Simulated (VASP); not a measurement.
# PbI2 (P-3m1) in VASP: vibrations by perturbation theory with PBEsol

Aim: the vibrations by perturbation theory of PbI2 with PBEsol.

All numbers are computed with VASP 6.6.1; they aren't measurements. Logs are shortened: lines on timing, memory, paths and dates and some standing lists are left out, and cuts for length are marked.

## 1. The cell of the first run

It takes space group P-3m1 (No. 164, trigonal). The conventional cell has a = 4.555 Å, b = 4.555 Å, c = 6.977 Å, α = 90.00°, β = 90.00°, γ = 120.00°. Within 4.2 Å of Pb (site symmetry -3m) lie 6 I at 3.22 Å. Within 4.2 Å of I (site symmetry 3m) lie 3 Pb at 3.22 Å and 3 I at 4.20 Å.

## 2. Vibrations by perturbation theory, PBEsol

File INCAR:

```
PREC     = Accurate       # precision mode
ENCUT    = 520            # plane-wave cutoff, eV
EDIFF    = 1E-8           # SCF threshold, eV
ISMEAR   = 0              # smearing method
SIGMA    = 0.01           # smearing width, eV
LREAL    = F              # projectors in reciprocal space
LASPH    = T              # aspherical terms in the spheres
NELM     = 60             # most SCF steps
ALGO     = Normal         # electronic algorithm
ISIF     = 2              # what is computed and relaxed
LWAVE    = F              # write WAVECAR
LCHARG   = F              # write CHGCAR
GGA      = PS             # functional
IBRION   = 8              # ionic algorithm
NSW      = 1              # ionic steps
LEPSILON = T              # dielectric tensor by DFPT
```

File KPOINTS:

```
regular mesh
0
Gamma
  6 6 4
```

File POSCAR:

```
PbI2
1.0
    4.5550000000      0.0000000000      0.0000000000
   -2.2775000000      3.9447457142      0.0000000000
    0.0000000000      0.0000000000      6.9770000000
Pb I
1 2
Direct
    0.0000000000      0.0000000000      0.0000000000
    0.3333333333      0.6666666667      0.2653502128
    0.6666666667      0.3333333333      0.7346497872
```

Potentials or basis: VASP PAW PBE potentials, release 64 (Pb_d, I).

Launch:

```sh
$ cat potpaw_PBE.64/Pb_d/POTCAR potpaw_PBE.64/I/POTCAR > POTCAR
$ mpirun -np 1 vasp_std > vasp.out
```

OUTCAR:

```text
PREC = Accurate
   ENCUT = 520
   EDIFF = 1E-8
   ISMEAR = 0
   LREAL = F
   LASPH = T
   NELM = 60
   ISIF = 2
   GGA = PS
   IBRION = 8
   NSW = 1
   LEPSILON = T

 ion  position               nearest neighbor table
   1  0.000  0.000  0.000-   2 3.22   3 3.22   2 3.22   3 3.22   3 3.22   2 3.22
   2  0.333  0.667  0.265-   1 3.22   1 3.22   1 3.22
   3  0.667  0.333  0.735-   1 3.22   1 3.22   1 3.22

  LATTYP: Found a hexagonal cell.
 ALAT       =     4.5550000000
 C/A-ratio  =     1.5317233809

  Lattice vectors:

 A1 = (   4.5550000000,   0.0000000000,   0.0000000000)
 A2 = (  -2.2775000000,   3.9447457142,   0.0000000000)
 A3 = (   0.0000000000,   0.0000000000,   6.9770000000)

Analysis of symmetry for initial positions (statically):
=====================================================================
 Subroutine PRICEL returns:
 Original cell was already a primitive cell.

 Routine SETGRP: Setting up the symmetry group for a
 hexagonal supercell.

 Subroutine GETGRP returns: Found 12 space group operations
 (whereof 12 operations were pure point group operations)
 out of a pool of 24 trial point group operations.

The static configuration has the point symmetry D_3d.

Analysis of symmetry for dynamics (positions and initial velocities):
=====================================================================
 Subroutine PRICEL returns:
 Original cell was already a primitive cell.

 Routine SETGRP: Setting up the symmetry group for a
 hexagonal supercell.

 Subroutine GETGRP returns: Found 12 space group operations
 (whereof 12 operations were pure point group operations)
 out of a pool of 24 trial point group operations.

The dynamic configuration has the point symmetry D_3d.

 Subroutine INISYM returns: Found 12 space group operations
 (whereof 12 operations are pure point group operations),
 and found     1 'primitive' translations

----------------------------------------------------------------------------------------

                                     Primitive cell

  volume of cell :     125.3649

  direct lattice vectors                    reciprocal lattice vectors
     4.555000000  0.000000000  0.000000000     0.219538968  0.126750882  0.000000000
    -2.277500000  3.944745714  0.000000000     0.000000000  0.253501765  0.000000000
     0.000000000  0.000000000  6.977000000     0.000000000  0.000000000  0.143328078

  length of vectors
     4.555000000  4.555000000  6.977000000     0.253501765  0.253501765  0.143328078

  position of ions in fractional coordinates (direct lattice)
     0.000000000  0.000000000  0.000000000
     0.333333333  0.666666667  0.265350213
     0.666666667  0.333333333  0.734649787

  ion indices of the primitive-cell ions
   primitive index   ion index
                 1           1
                 2           2
                 3           3

----------------------------------------------------------------------------------------

 KPOINTS: regular mesh

Automatic generation of k-mesh.
[... 677 lines left out ...]
    -0.00000  0.00015  0.00000           ( -0.00000 -0.00001  0.00000)
     0.00000 -0.00000 -0.00135           (  0.00000 -0.00000  0.00000)

 PIEZOELECTRIC TENSOR FIELD DIRECTION 3  (C/m^2)
 -----------------------------------------------------------------------------
     0.00002  0.00000  0.00000
    -0.00000  0.00002  0.00000
     0.00000 -0.00000 -0.00017

--------------------------------------- Ionic step        4  -------------------------------------------

------------------------ aborting loop because EDIFF is reached ----------------------------------------

[... ionic steps 5 to 5 ...]

--------------------------------------- Ionic step        6  -------------------------------------------

------------------------ aborting loop because EDIFF is reached ----------------------------------------

--------------------------------------- Ionic step        7  -------------------------------------------

------------------------ aborting loop because EDIFF is reached ----------------------------------------

[... ionic steps 8 to 8 ...]

--------------------------------------- Ionic step        9  -------------------------------------------

 Free energy of the ion-electron system (eV)
  ---------------------------------------------------
  ---------------------------------------------------
  free energy    TOTEN  =        -0.09685539 eV

  energy without entropy =       -0.09685539

------------------------ aborting loop because EDIFF is reached ----------------------------------------

 INTERNAL STRAIN TENSOR  FOR ION    2  DIRECTION 3   (eV/Angst):
 -----------------------------------------------------------------------------
    -4.52846 -0.00000  0.00000
    -0.00000 -4.52846 -0.00000
     0.00000 -0.00000 -5.85623

 MACROSCOPIC STATIC DIELECTRIC TENSOR (including local field effects in DFT)
 ------------------------------------------------------
           6.948302     0.000000     0.000000
           0.000000     6.948302     0.000000
           0.000000     0.000000     5.119049
 ------------------------------------------------------

 PIEZOELECTRIC TENSOR (including local field effects)  for field in x, y, z        (e  Angst)
          XX          YY          ZZ          XY          YZ          ZX
  --------------------------------------------------------------------------------
  x     0.00000     0.00000     0.00000     0.00000     0.00000     0.00000
  y     0.00000     0.00000     0.00000     0.00000     0.00000     0.00000
  z     0.00000     0.00000     0.00000     0.00000     0.00000     0.00000

 PIEZOELECTRIC TENSOR (including local field effects)  for field in x, y, z        (C/m^2)
          XX          YY          ZZ          XY          YZ          ZX
  --------------------------------------------------------------------------------
  x     0.00000     0.00000     0.00000     0.00000     0.00000     0.00000
  y     0.00000     0.00000     0.00000     0.00000     0.00000     0.00000
  z     0.00000     0.00000     0.00000     0.00000     0.00000     0.00000

 BORN EFFECTIVE CHARGES (including local field effects) (in |e|, cummulative output)
 ---------------------------------------------------------------------------------
 ion    1
    1     4.11085     0.00000     0.00000
    2     0.00000     4.11085    -0.00000
    3     0.00000    -0.00000     1.78035
 ion    2
    1    -2.05542     0.00000     0.00000
    2     0.00000    -2.05542     0.00000
    3     0.00000    -0.00000    -0.89018
 ion    3
    1    -2.05542     0.00000     0.00000
    2     0.00000    -2.05542     0.00000
    3     0.00000     0.00000    -0.89018

 INTERNAL STRAIN TENSOR FOR ION    3 for displacements in x,y,z  (eV/Angst):
          X           Y           Z          XY          YZ          ZX
  --------------------------------------------------------------------------------
  x     0.00000     0.00000     0.00000    -2.66062     0.00000     4.39021
  y    -2.66062     2.66062     0.00000     0.00000     4.72948     0.00000
  z     4.52846     4.52846     5.85623     0.00000     0.00000     0.00000

 SECOND DERIVATIVES (NOT SYMMETRIZED)
 ------------------------------------
               1X          1Y          1Z          2X          2Y          2Z          3X          3Y          3Z
  1X    -1.623078    0.000000    0.000000    0.811539    0.000000    0.000000    0.811539    0.000000    0.000000
  1Y     0.000000   -1.623078    0.000000    0.000000    0.811539    0.000000    0.000000    0.811539    0.000000
  1Z     0.000000   -0.000000   -5.272601    0.000000    0.000000    2.636301    0.000000    0.000000    2.636301
  2X     0.814372    0.000000    0.000000   -1.793859    0.000000    0.000000    0.979488    0.000000    0.000000
  2Y     0.000000    0.814372   -0.000000    0.000000   -1.793859    0.000000    0.000000    0.979488   -0.000000
  2Z     0.000000    0.000000    2.645130   -0.000000   -0.000000   -3.241226    0.000000    0.000000    0.596095
  3X     0.814372    0.000000    0.000000    0.979488    0.000000    0.000000   -1.793859    0.000000    0.000000
  3Y     0.000000    0.814372   -0.000000    0.000000    0.979488   -0.000000    0.000000   -1.793859    0.000000
  3Z     0.000000    0.000000    2.645130    0.000000    0.000000    0.596095   -0.000000   -0.000000   -3.241226

 Eigenvectors and eigenvalues of the dynamical matrix
 ----------------------------------------------------

   1 f  =    3.363541 THz    21.133749 2PiTHz  112.195639 cm-1    13.910480 meV
             X         Y         Z           dx          dy          dz
      0.000000  0.000000  0.000000    -0.000000   -0.000000   -0.741433
     -0.000000  2.629830  1.851348    -0.000000   -0.000000    0.474488
      2.277500  1.314915  5.125652     0.000000    0.000000    0.474488
[... 43 lines left out ...]
   9 f/i=    0.002798 THz     0.017578 2PiTHz    0.093321 cm-1     0.011570 meV
             X         Y         Z           dx          dy          dz
      0.000000  0.000000  0.000000    -0.000000    0.000000    0.671027
     -0.000000  2.629830  1.851348    -0.000000    0.000000    0.524272
      2.277500  1.314915  5.125652    -0.000000    0.000000    0.524272

--------------------------------------------------------------------------------------------------------

 MACROSCOPIC STATIC DIELECTRIC TENSOR IONIC CONTRIBUTION
 ------------------------------------------------------
          15.010929    -0.000000    -0.000000
          -0.000000    15.010929    -0.000000
          -0.000000    -0.000000     0.866743
 ------------------------------------------------------

 ELASTIC MODULI CONTR FROM IONIC RELAXATION (kBar)
 Direction    XX          YY          ZZ          XY          YZ          ZX
 --------------------------------------------------------------------------------
 XX        -201.8376    -71.3539   -176.6465      0.0000    115.9730     -0.0000
 YY         -71.3539   -201.8376   -176.6465     -0.0000   -115.9730      0.0000
 ZZ        -176.6465   -176.6465   -228.4405     -0.0000     -0.0000      0.0000
 XY           0.0000     -0.0000     -0.0000    -65.2418     -0.0000    107.6536
 YZ         115.9730   -115.9730     -0.0000     -0.0000   -206.1520      0.0000
 ZX          -0.0000      0.0000      0.0000    107.6536      0.0000   -177.6361
 --------------------------------------------------------------------------------

 PIEZOELECTRIC TENSOR IONIC CONTR  for field in x, y, z        (C/m^2)
          XX          YY          ZZ          XY          YZ          ZX
  --------------------------------------------------------------------------------
  x     0.00000     0.00000     0.00000     0.00000    -0.00000    -0.00000
  y     0.00000    -0.00000    -0.00000    -0.00000    -0.00000     0.00000
  z    -0.00000    -0.00000    -0.00000    -0.00000     0.00000     0.00000
```

Run time: 24 min. Hardware: 1 thread of Intel Xeon 6975P-C (Granite Rapids), shared host; peak memory 0.61 GiB.

Results:

- Electronic dielectric tensor (diagonal): 6.95, 6.95, 5.12
- Born charges (mean of the diagonal): Pb +3.33; I -1.67 e
- Highest phonon frequency at Γ, LO-TO splitting left out: 112 cm⁻¹

Phonon frequencies in cm⁻¹ (negative: imaginary):
```tsv
q point	frequencies
(0.000, 0.000, 0.000)	0 0 0 62 62 77 77 91 112
```

Electronic dielectric tensor:
```
6.95 0.00 0.00
0.00 6.95 0.00
0.00 0.00 5.12
```

Born effective charge tensors (e):
atom 1, Pb
```
4.11 0.00 0.00
0.00 4.11 0.00
0.00 0.00 1.78
```
atom 2, I
```
-2.06  0.00  0.00
 0.00 -2.06  0.00
 0.00  0.00 -0.89
```
atom 3, I
```
-2.06  0.00  0.00
 0.00 -2.06  0.00
 0.00  0.00 -0.89
```

Caveat: spin-orbit coupling is left out, which moves the levels of the heavy elements.
